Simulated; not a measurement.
Pb, DFT, r2SCAN, PAW with the program's default frozen-core files, scalar-relativistic, run on 1 thread of Arm Neoverse V2 on a shared host.

The cell is the one relaxed in the Materials Project (mp-22692), not relaxed further here; entries there can be hypothetical.

Command: `dft run input.yaml --threads 1 --pin off --max-ram 2048MiB --backend cpu --events-out ev --progress --plain --runs-dir out`

```yaml
crystal:
  lattice:
    - [-1.9796595667, 1.9796595667, 1.9796595667]
    - [1.9796595667, -1.9796595667, 1.9796595667]
    - [1.9796595667, 1.9796595667, -1.9796595667]
  atoms:
    - { symbol: Pb, position: [0.0, 0.0, 0.0] }
kpoints:
  mp_grid: { grid: [13, 13, 13] }
  band_path:
    path:
      - [0.0, 0.0, 0.0]
      - [0.5, -0.5, 0.5]
      - [0.0, 0.0, 0.5]
      - [0.0, 0.0, 0.0]
      - [0.25, 0.25, 0.25]
      - [0.5, -0.5, 0.5]
      - [0.25, 0.25, 0.25]
      - [0.0, 0.0, 0.5]
    npoints: 5
scf:
  occupations: { method: fermi_dirac, width: 0.08 }
hamiltonian:
  xc: r2scan
  pseudopotentials: { kind: paw }
output:
  forces: true
  stress: true
  eigenvalues: true
  efg: { contact_densities: true }
  write_density: true
  write_potential: true
  elf: true
  volumetric_format: npy
```

(1) How large is the problem that the program sets up?

(2) About how long does it take?

(3) And the same cell and mesh by all-electron LAPW, asked for forces, stress, eigenvalues and the same band path, on the same hardware?

## Answers

(1) 84 irreducible k-points, 791 plane waves at Γ, 11 bands.

(2) 7 s of wall time for 6 SCF iterations. Times on shared machines scatter by tens of per cent.

(3) 21 s.
